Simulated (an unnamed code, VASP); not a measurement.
**CdSe (Cadmoselite): VASP beside the unnamed code**

```xyz
4
Lattice="4.3401 0.0000 0.0000 -2.1700 3.7586 0.0000 0.0000 0.0000 7.0776" Properties=species:S:1:pos:R:3 pbc="T T T"
Cd    0.0000    2.5057    0.0321
Cd    2.1700    1.2529    3.5709
Se    0.0000    2.5057    2.6928
Se    2.1700    1.2529    6.2316
```

Alike in both runs: functional r2SCAN; k mesh 9 × 9 × 4; occupations gaussian, width 0.02 eV; no spin polarisation.

The unnamed code relaxed the structure, and its values are those at the end. VASP's run is a single point on that final structure, the one shown.

|  | VASP | unnamed code |
| --- | --- | --- |
| version | VASP 6.6.1 | unnamed code |
| potentials or method | VASP PAW PBE potentials, release 64 (Cd, Se) | scalar-relativistic, plane waves, PAW |
| plane-wave cutoff (eV) | 520 | 500 |
| valence electrons in the cell | 36 | 72 |

|  | VASP | unnamed code | unnamed code less VASP |
| --- | --- | --- | --- |
| gap on the k mesh at the Fermi level (eV) | 1.09 | 1.11 | +0.011 |
| least direct gap on the mesh (eV) | 1.09 | 1.11 | +0.011 |
| pressure (GPa) | 0.2 | 0.0 | -0.24 |

The two sets of potentials don't hold the same shells in valence.

Caveats: the PAW data sets were made with another functional, which shifts forces and pressure a little (VASP). r2SCAN opens gaps a little over a GGA but as a rule still falls short of measured ones.

Time and hardware:

|  | VASP | unnamed code |
| --- | --- | --- |
| wall time | not given | 57 s |
| run on | 1 core | 4 threads |
| processor | Intel Xeon 6975P-C (Granite Rapids) | Arm Neoverse V1 |
| launch command | `mpirun -np 1 vasp_std > vasp.out` | `dft run input.yaml --threads 4 --pin off --max-ram 10240MiB --backend cpu --events-out ev --progress --plain --runs-dir out` |

Each time is that of a single run on a shared host, so it is rough. The unnamed code's time covers its whole relaxation, of 5 steps. The unnamed code was a development build. These times show the scale of the cost.
